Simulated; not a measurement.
An input for Cr2O3

The cell (10 atoms) is Cr2O3 as an experimental structure (space group R-3c). Source: COD entry 9015000; the sample's temperature and pressure aren't taken into account, and it need not be the stable phase.

Theory: development build ahead of 0.2.0, DFT, r2SCAN, PAW, plane waves, scalar-relativistic.

```yaml
crystal:
  lattice:
    - [2.47850045, 1.4309629, 4.53077]
    - [-2.47850045, 1.4309629, 4.53077]
    - [0.0, -2.8619258, 4.53077]
  atoms:
    - { symbol: Cr, position: [0.84751, 0.84751, 0.84751], spin: 3.0 }
    - { symbol: Cr, position: [0.65249, 0.65249, 0.65249], spin: -3.0 }
    - { symbol: Cr, position: [0.15249, 0.15249, 0.15249], spin: -3.0 }
    - { symbol: Cr, position: [0.34751, 0.34751, 0.34751], spin: 3.0 }
    - { symbol: O, position: [0.0557, 0.4443, 0.75] }
    - { symbol: O, position: [0.75, 0.0557, 0.4443] }
    - { symbol: O, position: [0.4443, 0.75, 0.0557] }
    - { symbol: O, position: [0.9443, 0.5557, 0.25] }
    - { symbol: O, position: [0.25, 0.9443, 0.5557] }
    - { symbol: O, position: [0.5557, 0.25, 0.9443] }
magnetization:
  spin_polarized: true
hamiltonian:
  xc: r2scan
  pseudopotentials: { kind: paw }
basis:
  ecutwfc: 500
kpoints:
  mp_grid: { grid: [4, 4, 4] }
scf:
  occupations: { method: fermi_dirac, width: 0.05 }
  lower_state_search: "off"
  algorithm: density_mixing
  max_iter: 80
  mixing: { algorithm: anderson, ndim: 8, beta: 3.0 }
output:
  forces: true
  stress: true
```

A semilocal functional without U tends to delocalise d and f electrons, and can give a metal where the real compound is an insulator. Gaps of semilocal functionals run low against measured ones. Only one magnetic start was run, with no search, so the state need not be the lowest.

The run was started with:
```sh
dft run input.yaml --threads 2 --pin off --max-ram 5120MiB --backend cpu --events-out ev --progress --plain --runs-dir out
```

Machine: 2 threads of Arm Neoverse V2, with other jobs on the host.

**Question.** Does the program run this input?

**Answer.** No, it refuses it: invalid value for `scf.mixing.beta`: must be finite and in (0, 1]; got 3

**Question.** What has to change?

**Answer.** The setting at fault is “Anderson, β 3.0, history 8”: with the default settings (Broyden mixing, preconditioner Resta) the same cell converges in 14 iterations, antiferromagnetic, site moments Cr1 2.36, Cr2 -2.36, Cr3 -2.36, Cr4 2.36 μB, total 0.00 μB per cell, a gap of 2.62 eV on the k-mesh. Changes that cure it: β lowered to 0.75 (10 iterations, the same free energy, pressure -0.1 GPa against -0.2).
